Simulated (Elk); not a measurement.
TiB, DFT, LDA (Perdew-Wang), all-electron APW+lo, Dirac cores, scalar-relativistic bands (Elk 11.2.3 with local patches), run on 1 thread of Arm Neoverse V1 on a shared host.

The cell comes from COD entry 1511332, which wasn't checked; take it as a given geometry. It is an old determination, and later ones may differ. The listed cell was then made from it by scaling, straining or moving an atom.

Command: `OMP_NUM_THREADS=1 elk`

```
tasks
  0
  110
  115
  21

xctype
  3

rgkmax
  6

gmaxvr
  10

lmaxapw
  12

lmaxo
  8

lmaxi
  4

nrmtscf
  1.5

nempty
  12

epspot
  1e-06

epsengy
  0.0001

maxscl
  100

swidth
  0.001

stype
  3

lradstp
  4

mixtype
  3

hmaxvr
  6

tforce
  .false.

lorbcnd
  .true.

sppath
  './'

avec
  0.00000000000 3.99660882822 3.99660882822
  3.99660882822 0.00000000000 3.99660882822
  3.99660882822 3.99660882822 0.00000000000

atoms
  2
  'Ti.in'
  1
  0.250000000000 0.250000000000 0.250000000000   0.000 0.000 0.000
  'B.in'
  1
  0.000000000000 0.000000000000 0.000000000000   0.000 0.000 0.000

ngridk
  13 13 13

plot1d
  8 30
  0.0000000000 0.0000000000 0.0000000000
  -0.5000000000 -0.5000000000 0.0000000000
  -0.3750000000 -0.3750000000 0.2500000000
  -0.3750000000 0.0000000000 0.3750000000
  0.0000000000 0.0000000000 0.0000000000
  0.0000000000 0.0000000000 0.5000000000
  -0.5000000000 -0.2500000000 0.2500000000
  -0.5000000000 -0.5000000000 0.0000000000
```

Muffin-tin radii: B 1.27, Ti 1.70 bohr.

Task: How large is the problem that the program sets up?

Result: 140 irreducible k-points, a basis of 316 functions at the first k-point.

Task: Estimate the wall time and the peak memory.

Result: 2.4 min of wall time for 15 SCF iterations, with a peak of 0.1 GiB. Times on shared machines scatter by tens of per cent.
